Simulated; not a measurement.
Input and command of a calculation (plane waves; scalar-relativistic PAW potentials unless the input names others):

```yaml
crystal:
  lattice:
    - [10.5, 0.0, 0.0]
    - [0.0, 9.3, 0.0]
    - [0.0, 0.0, 2.8713116052]
  atoms:
    - { symbol: Co, position: [0.4618352262, 0.5, 0.0], spin: 1.5 }
    - { symbol: "N", position: [0.5381647738, 0.5, 0.5], spin: 0.5 }
basis:
  ecutwfc: 420
kpoints:
  mp_grid: { grid: [1, 1, 36] }
hamiltonian:
  xc: pbe
scf:
  occupations: { method: gaussian, width: 0.05 }
  conv_thr: 0.3
  max_iter: 100
output:
  forces: true
  eigenvalues: true
  stress: true
magnetization:
  spin_polarized: true
```

```bash
dft run input.yaml --threads 2 --pin off --max-ram 5120MiB --backend cpu --events-out ev --progress --plain --runs-dir out
```

Q: What will the program do with this input?

A: The program refuses it, because of a keyword of another program (scf.conv_thr: not typed → 0.3). Without that key it is accepted.

Abridged log:
```
Error: YAML parse error: error: line 17 column 3: unknown field `conv_thr`, expected one of max_iter, algorithm, n_extra_bands, self_checks, convergence, lower_state_search, omitted_lower_state_checks, lower_solution_reach, mixing, occupations, eigensolver, initial_density, exx
  --> <input>:17:3
   |
15 | scf:
16 |   occupations: { method: gaussian, width: 0.05 }
17 |   conv_thr: 0.3
   |   ^ unknown field `conv_thr`, expected one of max_iter, algorithm, n_extra_bands, self_checks, convergence, lower_state_search, omitted_lower_state_checks, lower_solution_reach, mixing, occupations, eigensolver, initial_density, exx
18 |   max_iter: 100
19 | output:
   |
```